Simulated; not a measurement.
Property card for BeI₂

Level of theory: DFT PBEsol, scalar-relativistic, plane waves, PAW.

Plane waves to 420 eV, a k mesh through Γ of 6×6×6 on the computed 6-atom cell and Gaussian smearing (0.02 eV); no spin polarisation.

The structure is relaxed at this level of theory with its symmetry kept. Whether it is the stable form of this composition wasn't checked.

```
Be I
1.0
    -3.09557    5.69449    3.00275
     3.09557   -5.69449    3.00275
     3.09557    5.69449   -3.00275
Be I
2 4
Direct
  0.25000 0.25000 0.00000
  0.75000 0.75000 0.00000
  0.11678 0.21500 0.33178
  0.88322 0.78500 0.66822
  0.38322 0.71500 0.09822
  0.61678 0.28500 0.90178
```

**Question.** Formation energy from the elements' standard states (uncorrected)?

**Answer.** -0.546 eV/atom.

**Question.** Kohn–Sham band gap?

**Answer.** 3.89 eV, indirect from (0.281, -0.281, -0.281) to (0.406, 0.406, -0.406).

**Question.** Löwdin character of the top 1 eV of the valence band?

**Answer.** I 5p 98 %.

**Question.** Electron masses at the edge by Cartesian direction of the standard setting (m_e; degenerate bands sorted by energy; no spin-orbit coupling)?

**Answer.** x: 0.69; y: 1.3; z: 0.79.

**Question.** Hole masses at the edge by Cartesian direction of the standard setting (m_e; degenerate bands sorted by energy; no spin-orbit coupling)?

**Answer.** x: 1.3; y: 7.0; z: 1.6.

**Question.** Bader charges (e)?

**Answer.** Be (2 in the cell) 1.56, I (4 in the cell) -0.78.

Spin-orbit coupling is left out, which matters for the bands of heavy elements. Each cell of BeI2 holds chains, and where no dispersion correction was added their binding is poorly described.

Cost: 8 runs of about 16 core-minutes in all, on Arm Neoverse V1 (shared hosts).